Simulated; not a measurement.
# ZnCdS2: the cell at several levels of theory

Cell and atoms of ZnCdS2 built on the database structure prototype are relaxed in turn with PBE, r2SCAN and PBEsol.

Program: an electronic-structure code. PAW datasets, plane waves, zero pressure. Computed at 0 K without zero-point motion; spin polarisation is off.

### Step 1. The cell

The symmetry is P3m1 (No. 156, trigonal); conventional cell a = 4.011 Å, c = 6.631 Å, 23.09 Å³ an atom. Around Zn lie 4 S at 2.35–2.42 Å; around Cd lie 4 S at 2.52–2.56 Å; around S lie 3 Zn at 2.42 Å and 1 Cd at 2.56 Å; around S lie 1 Zn at 2.35 Å and 3 Cd at 2.52 Å.

The structure in full:

```
CELL_PARAMETERS angstrom
4.01080 0.00000 0.00000
-2.00540 3.47346 0.00000
0.00000 0.00000 6.63060
ATOMIC_POSITIONS crystal
Zn 0.00000 0.00000 0.99976
Cd 0.33333 0.66667 0.50562
S 0.33333 0.66667 0.89201
S 0.00000 0.00000 0.35460
```

### Step 2. Relaxing with PBE

input.yaml

```yaml
crystal:
  lattice:
    - [4.0108016349, 0.0, 0.0]
    - [-2.0054008175, 3.4734561054, 0.0]
    - [0.0, 0.0, 6.630601]
  atoms:
    - { symbol: Zn, position: [0.0, 0.0, 0.999764] }
    - { symbol: Cd, position: [0.33333333, 0.66666667, 0.505625] }
    - { symbol: S, position: [0.33333333, 0.66666667, 0.892013] }
    - { symbol: S, position: [0.0, 0.0, 0.354598] }
kpoints:
  mp_grid: { grid: [6, 6, 4] }
hamiltonian:
  xc: pbe
scf:
  occupations: { method: fermi_dirac, width: 0.02 }
relax:
  f_tol: 0.005
  cell: {}
```

On the command line:

```sh
> dft run input.yaml --threads 2 --pin off --max-ram 2211MiB --backend cpu --events-out ev --progress --plain --runs-dir out
```

Log, shortened:

```text
Warning: RAYON_NUM_THREADS=2 ignored (pool sized by the plan → 2); use --threads N
[...]
Pseudopotentials: kind: paw
Pseudopotential: Zn, paw, valence charge 12, recommended cutoff 420 eV (normal), Zn.paw
Pseudopotential: Cd, paw, valence charge 20, recommended cutoff 420 eV (normal), Cd.paw
Pseudopotential: S, paw, valence charge 6, recommended cutoff 420 eV (normal), S.paw
Functional definition: PBE
[...]
Crystal: 4 atoms, lattice volume = 92.373 Å³
Basis set: ecut = 420 eV, 1799 PW (Γ), exchange–correlation on 54×54×90 points (8 copies of the dense FFT grid, shifted against one another)
Bands: 27, of which v1, the nominal top of the filled ones, is band 22 counted from 1 (21 counted from 0)
Symmetry: 6 space group operations
[...]
  P = ⅓ Tr σ = -0.0021 GPa (-0.021 kbar)
--- Relaxed structure (3 steps of the walk, 3 accepted, 1 SCFs on fresh bases) ---
  F+E_penalty+E_count = -13380.43206919 eV   max|allowed force component| = 3.031e-3 eV/Å   (the final SCF, on the basis selected at the relaxed cell)
  cell:  # Å, volume = 92.0743 Å³
    - [4.006656353640527, 2.8837670541526842e-11, 3.4175879538870674e-34]
    - [-2.003328176845238, 3.469866186472605, 2.2374966733091334e-34]
    - [5.649908463962268e-34, 7.533211285283023e-34, 6.6228299196054365]
  atoms:
    - { symbol: Zn, position: [-1.8503717008154225e-17, -9.251858607474689e-18, 0.9998803235029567] }
    - { symbol: Cd, position: [0.3333333333333333, 0.6666666666666665, 0.5056850398483034] }
    - { symbol: S, position: [0.3333333333333333, 0.6666666666666665, 0.8915574063045956] }
    - { symbol: S, position: [-1.8503717008154225e-17, -9.251858607474689e-18, 0.3548772303441441] }
```

Run time: 8.2 s. Hardware: 2 threads of Arm Neoverse V2, shared host; peak memory 0.35 GiB.

The path of the relaxation:

| step | energy change (meV/atom) | largest force (eV/Å) | pressure (GPa) | volume (Å³/atom) |
| --- | --- | --- | --- | --- |
| 1 | 0.0 | 0.0334 | -0.20 | 23.093 |
| 2 | -0.1 | 0.0136 | -0.01 | 23.024 |
| 3 | -0.1 | 0.0030 | 0.00 | 23.019 |
| 4 | -0.1 | 0.0030 | 0.00 | 23.019 |

The table lists every geometry solved, with passes on a fresh basis, whose energies don't compare exactly with the rows above.

|  | before | after | change |
| --- | --- | --- | --- |
| a (Å) | 4.011 | 4.007 | -0.10 % |
| c (Å) | 6.631 | 6.623 | -0.12 % |
| volume (Å³/atom) | 23.093 | 23.019 | -0.32 % |
| shortest distance (Å) | 2.353 | 2.351 | -0.07 % |
| space group | P3m1 | P3m1 | same |

(Part 1 of 3 ends here.)
